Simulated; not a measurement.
The cell is BaLiF3 (Pm-3m) from a database of computed structures; cell and atoms were relaxed with r2SCAN. Ba has 12 F at 2.82 Å; Li has 6 F at 1.99 Å; F has 2 Li at 1.99 Å and 4 Ba at 2.82 Å.

Space group Pm-3m (No. 221). a = 3.981 Å, b = 3.981 Å, c = 3.981 Å, α = 90.00°, β = 90.00°, γ = 90.00°
```json
{"atom": "Ba", "site": "1a", "symmetry": "m-3m", "x": "0.0000", "y": "0.0000", "z": "0.0000"}
{"atom": "Li", "site": "1b", "symmetry": "m-3m", "x": "0.5000", "y": "0.5000", "z": "0.5000"}
{"atom": "F", "site": "3c", "symmetry": "4/mm.m", "x": "0.0000", "y": "0.5000", "z": "0.5000"}
```

The questions ask for values computed with a PAW code on this geometry. The values are computed, spin-unpolarised, and not measurements.

Given (6×6×6 mesh): With r2SCAN the gap is 7.40 eV and direct, at Γ.

**Question.** What does DDH-PBE0 give for the gap (4×4×4 mesh)?

**Answer.** With DDH-PBE0 the gap is 11.00 eV and direct, at Γ. The share of exact exchange is 0.380. The gap differs by +3.60 eV from r2SCAN's.

**Question.** How does the gap change from r2SCAN to PBE0 (4×4×4)?

**Answer.** With PBE0 the gap is 9.52 eV and direct, at Γ. The gap differs by +2.12 eV from r2SCAN's.

**Question.** How strongly does the crystal screen a field with clamped ions (r2SCAN)?

**Answer.** The electronic dielectric tensor ε∞ is 2.50 in all directions. Born charges, averaged over directions: Ba +2.73, Li +1.05, F -1.26 e.

**Question.** Relaxed again with PBEsol, is the cell stable at the zone centre, and where do its optical modes lie?

**Answer.** All optical modes at Γ are real, from 126 to 384 cm⁻¹ without the longitudinal term; this says nothing of other wave vectors. With the long-range field the highest mode reaches 497 cm⁻¹.

The runs are scalar-relativistic, without spin-orbit coupling.

The meshes of the hybrids are coarse, so their gaps aren't converged to the digits shown.

Timing: 10 timed runs behind this took 1.9 to 52 s of wall time each (median 7.3 s), on 2 threads of AMD EPYC 7R13 (Zen 3), plus one NVIDIA H100 GPU for 2 of the runs. Of these: PBE band structure (5 atoms), 1.9 s on 2 threads; r2SCAN single point (5 atoms), 2.2 s on 2 threads; PBEsol relaxation (5 atoms), 3.6 s on 2 threads; r2SCAN relaxation (5 atoms), 6.7 s on 2 threads; PBEsol phonon run, 29 s on 2 threads; PBE0 single point (5 atoms), 52 s on one NVIDIA H100 GPU, with 2 threads. Each time covers all that its run computed. The hosts were shared, and the program was a development build.
